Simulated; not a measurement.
**Electric field gradients in Li₄B₇ClO₁₂**

The cell is a computed structure from the Materials Project (it need not be an observed phase).

```
Li B Cl O
1.0
     4.37444    2.52558    7.04503
    -4.37444    2.52558    7.04503
     0.00000   -5.05117    7.04503
Li B Cl O
8 14 2 24
Direct
  0.49280 0.01820 0.49270
  0.01820 0.49270 0.49280
  0.49270 0.49280 0.01820
  0.51820 0.99280 0.99270
  0.99280 0.99270 0.51820
  0.99270 0.51820 0.99280
  0.63192 0.63192 0.63192
  0.13192 0.13192 0.13192
  0.40008 0.40008 0.40008
  0.39667 0.80393 0.39990
  0.39990 0.39667 0.80393
  0.80393 0.39990 0.39667
  0.89667 0.89990 0.30393
  0.89990 0.30393 0.89667
  0.90008 0.90008 0.90008
  0.30393 0.89667 0.89990
  0.25229 0.74877 0.24771
  0.74877 0.24771 0.25229
  0.24771 0.25229 0.74877
  0.24877 0.75229 0.74771
  0.75229 0.74771 0.24877
  0.74771 0.24877 0.75229
  0.24321 0.24321 0.24321
  0.74321 0.74321 0.74321
  0.38719 0.24792 0.56279
  0.24792 0.56279 0.38719
  0.56279 0.38719 0.24792
  0.56320 0.79558 0.39592
  0.38767 0.80989 0.24240
  0.24379 0.80396 0.56072
  0.24240 0.38767 0.80989
  0.56072 0.24379 0.80396
  0.39592 0.56320 0.79558
  0.80396 0.56072 0.24379
  0.79558 0.39592 0.56320
  0.80989 0.24240 0.38767
  0.88767 0.74240 0.30989
  0.74379 0.06072 0.30396
  0.06320 0.89592 0.29558
  0.06072 0.30396 0.74379
  0.89592 0.29558 0.06320
  0.74240 0.30989 0.88767
  0.74792 0.88719 0.06279
  0.06279 0.74792 0.88719
  0.88719 0.06279 0.74792
  0.29558 0.06320 0.89592
  0.30989 0.88767 0.74240
  0.30396 0.74379 0.06072
```

Atoms are numbered from 1 in the order listed; like atoms form one site, named after its first atom.

Computed with an electronic-structure code: DFT, PBE, plane waves and PAW, scalar-relativistic, 420 eV cutoff, Γ-centred 3×3×3 k-points, Fermi–Dirac smearing 0.02 eV.

Conventions: |V_zz| ≥ |V_yy| ≥ |V_xx|, η = (V_xx − V_yy)/V_zz, C_Q = eQV_zz/h.

6Li: I = 1, Q = -0.8080 mb; 11B: I = 3/2, Q = 40.59 mb; 37Cl: I = 3/2, Q = -63.93 mb; ¹⁷O: I = 5/2, Q = -25.58 mb. Q values from Pyykkö, Mol. Phys. 116, 1328 (2018).

Q: Give the quadrupolar parameters of the distinct sites.

A: 

```
site  atoms (order as listed)                                                       first shell  V_xx, V_yy, V_zz (10²¹ V/m²)     η  C_Q (MHz)
 Li1         1, 2, 3, 4, 5, 6  4 O at 2.01–2.18 Å; also 4 O at 3.01–3.21 Å, 2 Cl at 3.08–3.09 Å           -0.094, -0.15, 0.25  0.24     -0.005
 Li7                     7, 8            3 O at 2.02 Å, 1 Cl at 2.35 Å; also 6 O at 2.65–3.18 Å          0.045, 0.045, -0.090  0.00      0.002
  B9                    9, 15                                                     3 O at 1.38 Å            -1.18, -1.18, 2.36  0.00       2.31
 B10   10, 11, 12, 13, 14, 16                                                3 O at 1.37–1.39 Å            -1.09, -1.34, 2.43  0.11       2.39
 B17   17, 18, 19, 20, 21, 22                                                4 O at 1.47–1.51 Å           -0.059, -0.21, 0.27  0.56      0.261
  Cl                   23, 24      1 Li at 2.35 Å; also 6 Li at 3.08–3.09 Å, 4 B at 3.14–3.32 Å            -1.37, -1.37, 2.74  0.00      -4.24
 O25   25, 26, 27, 43, 44, 45           2 B at 1.38–1.47 Å, 1 Li at 2.01 Å; also 1 Li at 3.01 Å            -2.65, -6.94, 9.59  0.45      -5.93
 O28   28, 33, 35, 39, 41, 46      2 B at 1.39–1.51 Å, 2 Li at 2.02–2.18 Å; also 1 Li at 3.18 Å            -3.18, -5.30, 8.48  0.25      -5.25
 O29   29, 31, 36, 37, 42, 47      2 B at 1.38–1.48 Å, 1 Li at 2.11 Å; also 2 Li at 2.65–3.21 Å            -1.95, -7.10, 9.05  0.57      -5.60
 O30   30, 32, 34, 38, 40, 48      2 B at 1.37–1.47 Å, 1 Li at 2.06 Å; also 2 Li at 3.17–3.18 Å            -2.52, -6.56, 9.08  0.44      -5.62
```

An axis of threefold or higher order runs through Li7, B9 and Cl, so V_zz lies along it and η is zero. At B10 V_zz stands upright on the plane through its three neighbours (within 1°).

With these PAW files V_zz is typically within 2 to 3 % of all-electron values, but misses above 10 % occur on Li.

Cost: the run behind this (48 atoms in its input) took 1.7 min (wall time) on one thread of Arm Neoverse V1. The command was `dft run input.yaml --threads 1 --pin off --max-ram 2560MiB --backend cpu --events-out ev --progress --plain --runs-dir out`. The host was shared, so the time is rough. The program was a development build.
